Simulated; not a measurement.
# TlF: what symmetry allows forces and stress to be

```yaml
crystal:
  lattice:
    - [0.00000, 2.68596, 2.89958]
    - [2.73429, 0.00000, 2.89958]
    - [2.73429, 2.68596, 0.00000]
  atoms:
    - { symbol: Tl, position: [0.04112, 0.04112, 0.95888] }
    - { symbol: F, position: [0.45888, 0.45888, 0.54112] }
```

All numbers below come from DFT PBE, scalar-relativistic, plane waves, PAW.

Settings: cutoff 420 eV, Γ-centred mesh 8×8×8 on the computed 2-atom cell, Gaussian smearing of 0.02 eV; no spin polarisation.

This distorted cell has space group Fmm2, with 4 operations.

**Question.** Without a calculation: in which directions can each atom feel a force?

**Answer.** A force must be left unchanged by every operation that keeps its atom in place, so it lies in the space that those operations leave fixed. Atoms that the group maps onto each other feel forces of one size.
```csv
atom,site symmetry,operations at the site,equivalent to atom,allowed force (Cartesian)
Tl1,mm2,4,1,"along (0.00, 0.00, 1.00)"
F2,mm2,4,2,"along (0.00, 0.00, 1.00)"
```

That leaves 2 independent force components of 6, tied by 1 condition that the forces sum to zero, so 1 remains. A relaxation in this cell that keeps the symmetry moves the atoms in these directions alone.

**Question.** And the stress tensor?

**Answer.** It must be invariant under the point group, which leaves 3 independent components: yz, xz, xy vanish.

**Question.** Do the computed values obey this?

**Answer.** Yes. Forces (eV/Å):
```
Tl1  0.000  0.000 -0.369
F2   0.000  0.000  0.369
```

Stress (GPa, compression positive, xx yy zz yz xz xy): 3.72 4.63 5.78 0.00 0.00 0.00. The program imposes the same operations on density, forces and stress, so this confirms the analysis and is no independent test of the calculation.

Spin–orbit coupling is left out, which can shift energies with elements as heavy as these.

Run time: the PBE single point behind this (2 atoms in its input) took 9.6 s on one thread (processor not recorded). Command: `dft run input.yaml --threads 1 --pin off --max-ram 1331MiB --backend cpu --events-out ev --progress --plain --runs-dir out`. The program was a development build.
